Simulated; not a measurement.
# CaMg₂Bi₂: energy over the lattice constants a and c, part 2 of 2

Aim: map the energy of CaMg2Bi2 (P-3m1, No. 164; 5 atoms in the cell) over two coordinates, and find its wells, ridges and stiffness.

DFT PBEsol, scalar-relativistic, plane waves, PAW. Earlier steps stand in the parts before.

### 6 Point (5.066 Å, 7.396 Å)

File input.yaml:

```yaml
crystal:
  lattice:
    - [5.0657, 0.0, 0.0]
    - [-2.53285, 4.3870248879, 0.0]
    - [0.0, 0.0, 7.3962]
  atoms:
    - { symbol: Ca, position: [0.0, 0.0, 0.0] }
    - { symbol: Mg, position: [0.3333333333, 0.6666666667, 0.628963797] }
    - { symbol: Mg, position: [0.6666666667, 0.3333333333, 0.371036203] }
    - { symbol: Bi, position: [0.3333333333, 0.6666666667, 0.2371340542] }
    - { symbol: Bi, position: [0.6666666667, 0.3333333333, 0.7628659458] }
basis:
  ecutwfc: 520.0
kpoints:
  mp_grid: { grid: [9, 9, 6] }
hamiltonian:
  xc: pbesol
scf:
  occupations: { method: fermi_dirac, width: 0.2 }
output:
  forces: true
  stress: true
  eigenvalues: true
```

The run is started by

```console
$ dft run input.yaml --threads 1 --pin off --max-ram 2048MiB --backend cpu --events-out ev --progress --plain --runs-dir out
```

Output (excerpt; [...] marks lines left out):

```text
Warning: RAYON_NUM_THREADS=1 ignored (pool sized by the plan → 1); use --threads N
band count auto-derived: 38 (N_el = 60.0; filled up to band 30; 36 by the electrons, moments and atoms)
[...]
Pseudopotentials: kind: paw
Pseudopotential: Ca, paw, valence charge 10, recommended cutoff 420 eV (normal), Ca.paw
Pseudopotential: Mg, paw, valence charge 10, recommended cutoff 420 eV (normal), Mg.paw
[...]
  atom   2  Mg     0.00000000    -0.00000000     0.24888688
  atom   3  Mg     0.00000000     0.00000000    -0.24888688
  atom   4  Bi     0.00000000    -0.00000000    -0.16016644
  atom   5  Bi     0.00000000     0.00000000     0.16016644
[...]
--- Stress (GPa, compression-positive) ---
       -4.551138       0.000000       0.000000
        0.000000      -4.551138       0.000000
        0.000000       0.000000      -0.377945
  P = ⅓ Tr σ = -3.1601 GPa (-31.601 kbar)
--- Band table (eV; the first three rows and the last of 62) ---
[...]
```

Run time: 23 s. Hardware: 1 thread of Arm Neoverse V2, shared host; peak memory 0.66 GiB.

That is 66 meV/atom from the zero.

### 7 Grid point (4.624 Å, 7.396 Å)

Edit input.yaml of step 6 so:

```diff
@@ -2,4 +2,4 @@
   lattice:
-    - [5.0657, 0.0, 0.0]
-    - [-2.53285, 4.3870248879, 0.0]
+    - [4.6239, 0.0, 0.0]
+    - [-2.31195, 4.0044148645, 0.0]
     - [0.0, 0.0, 7.3962]
```

The run is started by

```console
$ dft run input.yaml --threads 1 --pin off --max-ram 2048MiB --backend cpu --events-out ev --progress --plain --runs-dir out
```

Output (excerpt; [...] marks lines left out):

```text
[...]
SCF converged after 7 iterations
Free energy (F): -30104.616945 eV
[...]
E sigma→0 (E₀):  -30104.598578 eV
Entropy (-TS):   -0.036735 eV (-7.347 meV/atom)
Fermi energy:    8.805983 eV
[...]
--- Forces (eV/Å), atoms counted from 1 ---
  atom   1  Ca    -0.00000000    -0.00000000     0.00000000
  atom   2  Mg    -0.00000000    -0.00000000     0.02974030
  atom   3  Mg    -0.00000000     0.00000000    -0.02974030
  atom   4  Bi    -0.00000000    -0.00000000    -0.17323797
  atom   5  Bi     0.00000000     0.00000000     0.17323797
[...]
--- Stress (GPa, compression-positive) ---
        3.411374       0.000000       0.000000
        0.000000       3.411374      -0.000000
        0.000000       0.000000       3.440075
  P = ⅓ Tr σ = 3.4209 GPa (34.209 kbar)
--- Band table (eV; the first three rows and the last of 62) ---
[...]
```

Run time: 17 s. Hardware: 1 thread of Arm Neoverse V2, shared host; peak memory 0.6 GiB.

Energy on the map's scale: 21 meV/atom.

### 8 The run at (4.845 Å, 7.396 Å)

Edit input.yaml of step 7 so:

```diff
@@ -2,4 +2,4 @@
   lattice:
-    - [4.6239, 0.0, 0.0]
-    - [-2.31195, 4.0044148645, 0.0]
+    - [4.8448, 0.0, 0.0]
+    - [-2.4224, 4.1957198762, 0.0]
     - [0.0, 0.0, 7.3962]
```

The run is started by

```console
$ dft run input.yaml --threads 1 --pin off --max-ram 2048MiB --backend cpu --events-out ev --progress --plain --runs-dir out
```

Output (excerpt; [...] marks lines left out):

```text
[...]
SCF converged after 9 iterations
Free energy (F): -30104.674836 eV
[...]
E sigma→0 (E₀):  -30104.650594 eV
Entropy (-TS):   -0.048483 eV (-9.697 meV/atom)
Fermi energy:    7.724980 eV
[...]
--- Forces (eV/Å), atoms counted from 1 ---
  atom   1  Ca    -0.00000000    -0.00000000     0.00000000
  atom   2  Mg    -0.00000000    -0.00000000     0.18184035
  atom   3  Mg     0.00000000     0.00000000    -0.18184035
  atom   4  Bi     0.00000000    -0.00000000    -0.15754452
  atom   5  Bi    -0.00000000     0.00000000     0.15754452
[...]
--- Stress (GPa, compression-positive) ---
       -1.580658       0.000000      -0.000000
        0.000000      -1.580658       0.000000
        0.000000       0.000000       1.162313
  P = ⅓ Tr σ = -0.6663 GPa (-6.663 kbar)
--- Band table (eV; the first three rows and the last of 62) ---
[...]
```

Wall time 20 s (1 thread of Arm Neoverse V2, shared host); peak memory 0.64 GiB.

Energy on the map's scale: 10 meV/atom.

### 9 Point (4.845 Å, 6.991 Å)

Edit input.yaml of step 8 so:

```diff
@@ -4,3 +4,3 @@
     - [-2.4224, 4.1957198762, 0.0]
-    - [0.0, 0.0, 7.3962]
+    - [0.0, 0.0, 6.9909]
   atoms:
```

The run is started by

```console
$ dft run input.yaml --threads 1 --pin off --max-ram 2048MiB --backend cpu --events-out ev --progress --plain --runs-dir out
```

Output (excerpt; [...] marks lines left out):

```text
[...]
SCF converged after 8 iterations
Free energy (F): -30104.481693 eV
[...]
E sigma→0 (E₀):  -30104.451548 eV
Entropy (-TS):   -0.060290 eV (-12.058 meV/atom)
Fermi energy:    8.321248 eV
[...]
--- Forces (eV/Å), atoms counted from 1 ---
  atom   1  Ca     0.00000000    -0.00000000     0.00000000
  atom   2  Mg     0.00000000    -0.00000000     0.64529961
  atom   3  Mg    -0.00000000     0.00000000    -0.64529961
  atom   4  Bi    -0.00000000    -0.00000000    -0.67079303
  atom   5  Bi     0.00000000     0.00000000     0.67079303
[...]
--- Stress (GPa, compression-positive) ---
       -0.436606       0.000000      -0.000000
        0.000000      -0.436606       0.000000
       -0.000000       0.000000       6.725661
  P = ⅓ Tr σ = 1.9508 GPa (19.508 kbar)
--- Band table (eV; the first three rows and the last of 62) ---
[...]
```

It took 18 s on 1 thread of Arm Neoverse V2, shared host; peak memory 0.61 GiB.

On the map this point reads 48 meV/atom.

### 10 Point (4.734 Å, 7.801 Å)

Edit input.yaml of step 9 so:

```diff
@@ -2,5 +2,5 @@
   lattice:
-    - [4.8448, 0.0, 0.0]
-    - [-2.4224, 4.1957198762, 0.0]
-    - [0.0, 0.0, 6.9909]
+    - [4.7343297151, 0.0, 0.0]
+    - [-2.3671648576, 4.1000498032, 0.0]
+    - [0.0, 0.0, 7.8014]
   atoms:
```

The run is started by

```console
$ dft run input.yaml --threads 1 --pin off --max-ram 2048MiB --backend cpu --events-out ev --progress --plain --runs-dir out
```

Output (excerpt; [...] marks lines left out):

```text
Warning: RAYON_NUM_THREADS=1 ignored (pool sized by the plan → 1); use --threads N
band count auto-derived: 38 (N_el = 60.0; filled up to band 30; 36 by the electrons, moments and atoms)
[...]
Pseudopotentials: kind: paw
Pseudopotential: Ca, paw, valence charge 10, recommended cutoff 420 eV (normal), Ca.paw
Pseudopotential: Mg, paw, valence charge 10, recommended cutoff 420 eV (normal), Mg.paw
[...]
  atom   2  Mg    -0.00000000    -0.00000000    -0.06124940
  atom   3  Mg     0.00000000     0.00000000     0.06124940
  atom   4  Bi     0.00000000     0.00000000     0.12013124
  atom   5  Bi     0.00000000    -0.00000000    -0.12013124
[...]
--- Stress (GPa, compression-positive) ---
       -0.459528       0.000000       0.000000
        0.000000      -0.459528      -0.000000
        0.000000       0.000000      -1.860598
  P = ⅓ Tr σ = -0.9266 GPa (-9.266 kbar)
--- Band table (eV; the first three rows and the last of 62) ---
[...]
```

Wall time 21 s (1 thread of Arm Neoverse V2, shared host); peak memory 0.62 GiB.

Energy on the map's scale: 4.8 meV/atom.

### 11 Grid point (5.066 Å, 8.004 Å)

Edit input.yaml of step 10 so:

```diff
@@ -2,5 +2,5 @@
   lattice:
-    - [4.7343297151, 0.0, 0.0]
-    - [-2.3671648576, 4.1000498032, 0.0]
-    - [0.0, 0.0, 7.8014]
+    - [5.0657, 0.0, 0.0]
+    - [-2.53285, 4.3870248879, 0.0]
+    - [0.0, 0.0, 8.0041]
   atoms:
```

The run is started by

```console
$ dft run input.yaml --threads 1 --pin off --max-ram 2048MiB --backend cpu --events-out ev --progress --plain --runs-dir out
```

Output (excerpt; [...] marks lines left out):

```text
Warning: RAYON_NUM_THREADS=1 ignored (pool sized by the plan → 1); use --threads N
band count auto-derived: 38 (N_el = 60.0; filled up to band 30; 36 by the electrons, moments and atoms)
[...]
Pseudopotentials: kind: paw
Pseudopotential: Ca, paw, valence charge 10, recommended cutoff 420 eV (normal), Ca.paw
Pseudopotential: Mg, paw, valence charge 10, recommended cutoff 420 eV (normal), Mg.paw
[...]
  atom   2  Mg     0.00000000    -0.00000000    -0.00955704
  atom   3  Mg     0.00000000     0.00000000     0.00955704
  atom   4  Bi     0.00000000    -0.00000000     0.25039813
  atom   5  Bi    -0.00000000     0.00000000    -0.25039813
[...]
--- Stress (GPa, compression-positive) ---
       -5.162464      -0.000000      -0.000000
       -0.000000      -5.162464      -0.000000
       -0.000000       0.000000      -4.567590
  P = ⅓ Tr σ = -4.9642 GPa (-49.642 kbar)
--- Band table (eV; the first three rows and the last of 62) ---
[...]
```

It took 26 s on 1 thread of Arm Neoverse V2, shared host; peak memory 0.68 GiB.

Energy on the map's scale: 111 meV/atom.

### 12 The run at (4.845 Å, 7.599 Å)

Edit input.yaml of step 11 so:

```diff
@@ -2,5 +2,5 @@
   lattice:
-    - [5.0657, 0.0, 0.0]
-    - [-2.53285, 4.3870248879, 0.0]
-    - [0.0, 0.0, 8.0041]
+    - [4.8448, 0.0, 0.0]
+    - [-2.4224, 4.1957198762, 0.0]
+    - [0.0, 0.0, 7.5987940964]
   atoms:
```

The run is started by

```console
$ dft run input.yaml --threads 1 --pin off --max-ram 2048MiB --backend cpu --events-out ev --progress --plain --runs-dir out
```

Output (excerpt; [...] marks lines left out):

```text
[...]
SCF converged after 9 iterations
Free energy (F): -30104.677647 eV
[...]
E sigma→0 (E₀):  -30104.655122 eV
Entropy (-TS):   -0.045049 eV (-9.010 meV/atom)
Fermi energy:    7.449007 eV
[...]
--- Forces (eV/Å), atoms counted from 1 ---
  atom   1  Ca     0.00000000    -0.00000000     0.00000000
  atom   2  Mg     0.00000000    -0.00000000     0.05837843
  atom   3  Mg     0.00000000     0.00000000    -0.05837843
  atom   4  Bi     0.00000000    -0.00000000     0.01025523
  atom   5  Bi    -0.00000000     0.00000000    -0.01025523
[...]
--- Stress (GPa, compression-positive) ---
       -2.021245       0.000000       0.000000
        0.000000      -2.021245       0.000000
        0.000000       0.000000      -0.873731
  P = ⅓ Tr σ = -1.6387 GPa (-16.387 kbar)
--- Band table (eV; the first three rows and the last of 62) ---
[...]
```

Wall time 21 s (1 thread of Arm Neoverse V2, shared host); peak memory 0.64 GiB.

Energy on the map's scale: 9 meV/atom.

### 13 Point (4.734 Å, 7.194 Å)

Edit input.yaml of step 12 so:

```diff
@@ -2,5 +2,5 @@
   lattice:
-    - [4.8448, 0.0, 0.0]
-    - [-2.4224, 4.1957198762, 0.0]
-    - [0.0, 0.0, 7.5987940964]
+    - [4.7343297151, 0.0, 0.0]
+    - [-2.3671648576, 4.1000498032, 0.0]
+    - [0.0, 0.0, 7.1935]
   atoms:
```

The run is started by

```console
$ dft run input.yaml --threads 1 --pin off --max-ram 2048MiB --backend cpu --events-out ev --progress --plain --runs-dir out
```

Output (excerpt; [...] marks lines left out):

```text
Warning: RAYON_NUM_THREADS=1 ignored (pool sized by the plan → 1); use --threads N
band count auto-derived: 38 (N_el = 60.0; filled up to band 30; 36 by the electrons, moments and atoms)
[...]
Pseudopotentials: kind: paw
Pseudopotential: Ca, paw, valence charge 10, recommended cutoff 420 eV (normal), Ca.paw
Pseudopotential: Mg, paw, valence charge 10, recommended cutoff 420 eV (normal), Mg.paw
[...]
  atom   2  Mg    -0.00000000     0.00000000     0.30271583
  atom   3  Mg     0.00000000    -0.00000000    -0.30271583
  atom   4  Bi    -0.00000000     0.00000000    -0.37541850
  atom   5  Bi     0.00000000    -0.00000000     0.37541850
[...]
--- Stress (GPa, compression-positive) ---
        1.279404       0.000000       0.000000
        0.000000       1.279404      -0.000000
        0.000000      -0.000000       4.908035
  P = ⅓ Tr σ = 2.4889 GPa (24.889 kbar)
--- Band table (eV; the first three rows and the last of 62) ---
[...]
```

It took 19 s on 1 thread of Arm Neoverse V2, shared host; peak memory 0.59 GiB.

Energy on the map's scale: 22 meV/atom.

### 14 The map

49 points were computed. Energies in meV/atom, from the relaxed crystal:

| lattice constant c (Å) ↓, lattice constant a (and b) (Å) → | 4.403 | 4.513 | 4.624 | 4.734 | 4.845 | 4.955 | 5.066 |
| --- | --- | --- | --- | --- | --- | --- | --- |
| 8.207 | 102 | 55 | 35 | 37 | 57 | 92 | 140 |
| 8.004 | 97 | 45 | 20 | 18 | 35 | 67 | 111 |
| 7.801 | 99 | 41 | 11 | 5 | 18 | 47 | 89 |
| 7.599 | 111 | 46 | 11 | 0 | 9 | 34 | 73 |
| 7.396 | 134 | 62 | 21 | 5 | 10 | 31 | 66 |
| 7.194 | 171 | 92 | 44 | 22 | 22 | 39 | 69 |
| 6.991 | 224 | 137 | 82 | 54 | 48 | 60 | 86 |

The pressure (GPa) at each point:

```
lattice constant c (Å) ↓, lattice constant a (and b) (Å) →  4.403  4.513  4.624  4.734  4.845  4.955  5.066
                                                     8.207    4.0    1.4   −0.7   −2.4   −3.6   −4.6   −5.3
                                                     8.004    5.2    2.3    0.1   −1.7   −3.1   −4.2   −5.0
                                                     7.801    6.5    3.5    1.0   −0.9   −2.4   −3.6   −4.5
                                                     7.599    8.1    4.8    2.1    0.0   −1.6   −2.9   −3.9
                                                     7.396    9.9    6.3    3.4    1.1   −0.7   −2.1   −3.2
                                                     7.194   12.0    8.1    5.0    2.5    0.5   −1.0   −2.2
                                                     6.991   14.5   10.2    6.8    4.1    2.0    0.2   −1.1
```

The largest force on an atom (eV/Å) at each point:

```csv
"lattice constant c (Å) ↓, lattice constant a (and b) (Å) →",4.403,4.513,4.624,4.734,4.845,4.955,5.066
8.207,0.39,0.24,0.23,0.27,0.30,0.32,0.33
8.004,0.41,0.26,0.17,0.21,0.23,0.24,0.25
7.801,0.41,0.25,0.14,0.12,0.14,0.14,0.15
7.599,0.36,0.20,0.08,0.00,0.06,0.09,0.11
7.396,0.27,0.20,0.17,0.16,0.18,0.22,0.25
7.194,0.42,0.39,0.38,0.38,0.38,0.42,0.45
6.991,0.66,0.65,0.65,0.66,0.67,0.70,0.74
```

### 15 Summary of results

What follows sums up all 2 parts.

| quantity | value |
| --- | --- |
| relaxed cell | a = 4.734 Å, b = 4.734 Å, c = 7.599 Å, α = 90.00°, β = 90.00°, γ = 120.00° |
| space group (0.01 Å) | P-3m1 (No. 164) |
| volume | 29.50 Å³/atom |
| lowest point | (4.734 Å, 7.599 Å), 0 meV/atom |
| highest computed point | (4.403 Å, 6.991 Å), 224 meV/atom above the lowest |
| pressure (GPa) | −5.3 at (5.066 Å, 8.207 Å) to 14.5 at (4.403 Å, 6.991 Å); 0.0 at the lowest point |
| largest force on an atom (eV/Å) | 0.00 at (4.734 Å, 7.599 Å) to 0.74 at (5.066 Å, 6.991 Å); 0.00 at the lowest point |
| time for all points | 16 min on 1 thread, shared host |

What this shows: Relaxation left the volume within 0.5 % of the start. Measured lattice constant a of CaMg2Bi2: 4.7326 Å (300 K; powder; “Thermoelectric transport properties of CaMg2Bi2, EuMg2Bi2, and YbMg2Bi2”, 2012, arxiv:1201.2561). This calculation gives 4.734 Å (0.0 %). Against the measured lattice constant c of CaMg2Bi2, 7.678 Å (300 K; powder; “Thermoelectric transport properties of CaMg2Bi2, EuMg2Bi2, and YbMg2Bi2”, 2012, arxiv:1201.2561), the calculated 7.599 Å is off by -1.0 %. That is the cell relaxed with PBEsol, without thermal expansion or zero-point motion. The lowest computed point is at (4.734 Å, 7.599 Å), which is the relaxed crystal itself. The grid shows no other well, apart from its symmetry copies. The highest computed point, (4.403 Å, 6.991 Å), lies 224 meV/atom above the lowest. Round the minimum the valley is somewhat tilted: raising lattice constant a (and b) shifts the best value of lattice constant c downwards (coupling k₁₂/√(k₁₁k₂₂) about 0.3). With the other coordinates free, the energies away from the reference would be the same or lower. Spin-orbit coupling is left out, which matters for the bands of Bi.

The gaps are Kohn-Sham values of a semilocal functional, not quasiparticle or optical gaps. Such gaps usually fall short of the measured ones; spin-orbit coupling, left out here, narrows gaps with Bi, so the two errors partly cancel. Counted by bands, a gap of 0.07 to 0.30 eV stays open on the mesh in 3 runs that read as metallic: the smearing reaches across it.
